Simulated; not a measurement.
# YTe: properties at the relaxed cell

The task here is to estimate one member of a computed series from the others.

Method: DFT r2SCAN, scalar-relativistic, plane waves, PAW.

1 further run of the same task is left out (set aside as unsound or not needed).

## Starting point

Symmetry: Fm-3m, No. 225, cubic system. Conventional cell: a = 6.165 Å, b = 6.165 Å, c = 6.165 Å, α = 90.00°, β = 90.00°, γ = 90.00°. Y (site symmetry m-3m) has 6 Te at 3.08 Å as nearest neighbours. Te (site symmetry m-3m) has 6 Y at 3.08 Å as nearest neighbours.

Coordinates:

```cif
data_structure
_symmetry_space_group_name_H-M 'P 1'
_symmetry_Int_Tables_number 1
_cell_length_a 4.3592
_cell_length_b 4.3592
_cell_length_c 4.3592
_cell_angle_alpha 60.000
_cell_angle_beta 60.000
_cell_angle_gamma 60.000
_cell_volume 58.57
loop_
_atom_site_label
_atom_site_type_symbol
_atom_site_fract_x
_atom_site_fract_y
_atom_site_fract_z
_atom_site_occupancy
Y1 Y 0.00000 0.00000 0.00000 1
Te1 Te 0.50000 0.50000 0.50000 1
```

This cell was relaxed beforehand with the same method: volume 29.29 Å³/atom, gap on the mesh none (metal).

The first run:

Contents of input.yaml:

```yaml
crystal:
  lattice:
    - [0.0, 3.0824078999, 3.0824078999]
    - [3.0824078999, 0.0, 3.0824078999]
    - [3.0824078999, 3.0824078999, 0.0]
  atoms:
    - { symbol: "Y", position: [0.0, 0.0, 0.0] }
    - { symbol: Te, position: [0.5, 0.5, 0.5] }
basis:
  ecutwfc: 500
kpoints:
  mp_grid: { grid: [12, 12, 12] }
  band_path:
    path:
      - [[0.0, 0.0, 0.0], [0.5, 0.0, 0.5], [0.625, 0.25, 0.625]]
      - [[0.375, 0.375, 0.75], [0.0, 0.0, 0.0], [0.5, 0.5, 0.5], [0.5, 0.25, 0.75], [0.5, 0.0, 0.5]]
    npoints: 14
hamiltonian:
  xc: r2scan
scf:
  occupations: { method: gaussian, width: 0.1 }
  n_extra_bands: 6
output:
  forces: true
  stress: true
  eigenvalues: true
  populations: true
  dos: { projected: true, de: 0.02, nscf_kmesh: { grid: [18, 18, 18] } }
  bader: true
  write_density: true
  write_potential: true
  elf: true
  volumetric_format: npy
```

Run with:

```sh
dft run input.yaml --threads 1 --pin off --max-ram 2560MiB --backend cpu --events-out ev --progress --plain --runs-dir out
```

Among the steps run: Static run: bands, density of states and charges; The cell as listed, for comparison; The cell scaled to 0.97 of its volume; Point at V/V0 = 1.03; Point at V/V0 = 0.94; Volume × 1.06; Volume × 0.91; Volume × 1.10; Point at V/V0 = 0.88.

One table of the session follows, with a row left open; its other results are not shown here.

It belongs to the step «Equation of state». 

| volume (Å³/atom) | energy above the lowest point (meV/atom) | pressure (GPa) |
| --- | --- | --- |
| 25.772 | 108.5 | 11.08 |
| 26.651 | 57.5 | 7.61 |
| 27.529 | 24.1 | 4.66 |
| 28.408 | 5.7 | 2.14 |
| 29.287 | 0.0 | 0.00 |
| 30.165 | 5.2 | -1.83 |
| 31.044 | ? | ? |
| 32.215 | 51.0 | -5.11 |

Q: Estimate the row for volume (Å³/atom) = 31.044 from the others.

Worked estimate for «energy above the lowest point (meV/atom)». A straight line through the neighbours (30.165, 5.2) and (32.215, 51.0) gives 5.2 + (51.0 − 5.2) × (31.044 − 30.165) / (32.215 − 30.165) = 24.8; a parabola fitted to 3 rows on both sides gives 19.1.

As computed: energy above the lowest point (meV/atom): 19.7; pressure (GPa): -3.38. In «energy above the lowest point (meV/atom)» the line misses by +5.1 and the parabola by -0.6.

Wall times with 2 atoms in the input, where recorded: r2SCAN single point (9 runs), 10 to 40 s each; r2SCAN cell relaxation, 55 s. They ran on one thread of Arm Neoverse V1. The times give a sense of scale, and aren't a controlled comparison. The hosts were shared with other jobs. The program was a development build.
